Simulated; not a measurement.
Write the native input for the program that does the following.

| Quantity | Value |
| --- | --- |
| Task | single point |
| Functional | PBE |
| Potentials or basis | built-in PAW |
| Cutoff | 420 eV (not typed: the program's choice for these potentials) |
| k mesh | 8 × 8 × 8 |
| Occupations | gaussian, width 0.1 eV |
| Spin | no spin polarisation |

Crystal: BaZn2Sb2.

```xyz
5
Lattice="11.0442 0.0000 0.0000 9.0445 6.3381 0.0000 -10.0443 -3.1691 3.3230" Properties=species:S:1:pos:R:3 pbc="T T T"
Ba   17.4965    5.5203    0.0000
Sb    6.6955    2.1125    0.0000
Sb   13.7046    4.3239    0.0000
Zn    4.4553    3.1479    1.6615
Zn    5.4551   -0.0211    1.6615
```

The cell comes from a database or a generator and needn't be the stable form of this composition.

The cell isn't the ideal one: another cell of the same crystal, with 5 atoms.

These files were run (other wordings do the same):

input.yaml

```yaml
crystal:
  lattice:
    - [11.04419592, 0.0, 0.0]
    - [9.0444843595, 6.3381043057, 0.0]
    - [-10.0443401394, -3.1690521527, 3.323041248]
  atoms:
    - { symbol: Ba, position: [0.870965, 0.870965, 0.0] }
    - { symbol: Sb, position: [0.333297, 0.333297, 0.0] }
    - { symbol: Sb, position: [0.682205, 0.682205, 0.0] }
    - { symbol: Zn, position: [0.246666, 0.746666, 0.5] }
    - { symbol: Zn, position: [0.746666, 0.246666, 0.5] }
hamiltonian:
  xc: pbe
  pseudopotentials: { kind: paw }
kpoints:
  mp_grid: { grid: [8, 8, 8] }
scf:
  occupations: { method: gaussian, width: 0.1 }
output:
  forces: true
  stress: true
  eigenvalues: true
```

Potentials or basis: built-in PAW.

Run with:

```sh
$ dft run input.yaml --threads 2 --pin off --max-ram 5632MiB --backend cpu --events-out ev --progress --plain --runs-dir out
```

Results of the run:

| Quantity | Value |
| --- | --- |
| Pressure | -0.4 GPa |
| Largest force | 0.085 eV/Å |
| Band gap on the k mesh | none (metal or under the smearing width) |

Run time: 14 s on 2 threads of AMD EPYC 9R14 (Zen 4) (shared host), peak memory 0.77 GiB.
